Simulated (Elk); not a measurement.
## SnAs: equation of state with PBE

The system is SnAs.

```
Sn As
1.0
     0.00000    2.84050    2.84050
     2.84050    0.00000    2.84050
     2.84050    2.84050    0.00000
Sn As
1 1
Cartesian
  0.0000 0.0000 0.0000
  2.8405 2.8405 2.8405
```

```yaml
Program: Elk 11.2.3 (patched build)
Task: equation of state
Functional: PBE
Potentials_or_basis: APW+lo converged
rgkmax: 10
k_mesh: 8 × 8 × 8
Occupations: fermi-dirac, width 0.05 eV
Spin: no spin polarisation
```

| Item | Value |
| --- | --- |
| Equilibrium volume | 24.51 Å³/atom (rough: see the caveat) |
| Bulk modulus | 63 GPa (rough) |

Energy against volume, from the lowest point:
| volume (Å³/atom) | energy (meV/atom) |
| --- | --- |
| 21.543 | 87.96 |
| 22.002 | 60.37 |
| 22.460 | 38.69 |
| 22.918 | 22.32 |
| 23.377 | 10.69 |
| 23.835 | 3.38 |
| 24.294 | 0.00 |

All runs of the series together: 2.7 min on 4 threads of Arm Neoverse V1, with other jobs on the host.

Caveat: the minimum lies near or beyond the end of the volumes run.
